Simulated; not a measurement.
# RbO, a database entry at a rescaled volume

```
Rb O
1.0
    -2.07227    3.48996    2.95130
     2.07227   -3.48996    2.95130
     2.07227    3.48996   -2.95130
Rb O
2 2
Cartesian
  0.0000 1.7450 0.0000
  0.0000 5.2349 0.0000
  0.0000 0.0000 2.2135
  0.0000 0.0000 3.6891
```

Level: PBEsol, collinear spin; 420 eV; 5×5×5 Γ-centred mesh; fermi-dirac occupations (width 0.1 eV); the program, fixed geometry.

The state carries no moments; the state need not be the lowest.

Question: What is the character of the valence top and the conduction bottom?

Answer: Within 0.7 eV of the edges, the states project mainly on O p (93 %) below the gap and on Rb s (65 %) above it.

Question: Which element gives electrons and which takes them?

Answer: Bader charges in e: Rb +0.79, O -0.79. In the mean Rb gives up most and O takes most.

Question: Metal or insulator? Give the gap.

Answer: The gap is 1.76 eV, indirect or between spins (the least direct gap found is 1.83 eV). A semilocal functional usually gives too small a gap.

Question: What does the stress say?

Answer: The pressure is 0.3 GPa (compression positive), so with the atoms held at these fractions the cell is close to zero pressure. The principal stresses -0.2, -0.2, 1.4 GPa differ, so its shape would change too.

Question: What is the formation energy?

Answer: -1.05 eV an atom against the elements' usual phases (free molecules for gases, crystals otherwise, with no correction for O₂ or N₂), so it is bound against them; other compounds may still compete. Relaxing would lower it.

Question: Which atom feels the largest force, and which way?

Answer: The largest is on O3 (and as large on other atoms): 0.31 eV/Å, components (0.00, 0.00, -0.31). It makes 180° with the line to a nearest neighbour, O4 at 1.48 Å, pointing away from it.

Question: What do density and ELF say about some of the short contacts?

Answer: O–O at 1.48 Å: least valence density 1.77 e/Å³ and ELF 0.70 there, a shared, covalent-like contact. Rb–O at 2.81 Å: least valence density 0.14 e/Å³ and ELF 0.05 there, a closed-shell (ionic or weak) contact. Both are smooth PAW fields, read partly inside the augmentation spheres.

Origin: a database entry at a rescaled volume. Caveats: the input typed no starting moments.

Timing: the run behind this (4 atoms in its input) needed 40 s of wall time on one thread (processor not recorded). The program was a development build.
